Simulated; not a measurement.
Input of a run:

input.yaml

```yaml
crystal:
  lattice:
    - [0.0, 2.383, 2.383]
    - [2.383, 0.0, 2.383]
    - [2.383, 2.383, 0.0]
  atoms:
    - { symbol: Lu, position: [0.0, 0.0, 0.0] }
    - { symbol: "N", position: [0.5, 0.5, 0.5] }
hamiltonian:
  xc: revpbe
  pseudopotentials: { kind: paw }
kpoints:
  mp_grid: { grid: [10, 10, 10] }
scf:
  occupations: { method: fermi_dirac, width: 0.05 }
output:
  forces: true
  stress: true
  eigenvalues: true
relax:
  f_tol: 0.01
  max_steps: 40
  cell: { stress_tol: 0.05 }
```

Potentials or basis: built-in PAW.

Launch:

```bash
$ dft run input.yaml --threads 2 --pin off --max-ram 5632MiB --backend cpu --events-out ev --progress --plain --runs-dir out
```

Q: Estimate the relaxed cell.

A: a = 3.388 Å, b = 3.388 Å, c = 3.388 Å, α = 60.00°, β = 60.00°, γ = 60.00°.

Q: What does it give for the relaxed volume?

A: 13.75 Å³/atom.

Q: What does it give for the band gap on the k mesh?

A: 0.01 eV, indirect (least direct gap 0.67 eV).

Q: Predict the space group after relaxing (to 0.05 Å).

A: Fm-3m (No. 225).

Final structure:
```
CELL_PARAMETERS angstrom
0.00000 2.39550 2.39550
2.39550 0.00000 2.39550
2.39550 2.39550 0.00000
ATOMIC_POSITIONS crystal
Lu 0.00000 0.00000 0.00000
N 0.50000 0.50000 0.50000
```

Caveat: the plane-wave basis is chosen anew once the cell has moved, so the energies of steps on either side of that aren't comparable; the pressure holds a Pulay correction of +0.3 GPa for the finite cutoff; spin-orbit coupling is left out, which moves the levels of the heavy elements; the PAW data sets come from PBE, with cores solved anew for the run's functional, which leaves a small shift of forces and pressure. A k mesh can miss the band edges.

Run time: the revPBE cell relaxation behind this (2 atoms in its input) needed 3.4 s (wall time) on 2 threads of Intel Xeon Platinum 8488C (Sapphire Rapids), with a peak memory of 0.39 GiB. The host was shared with other jobs. The program was a development build.
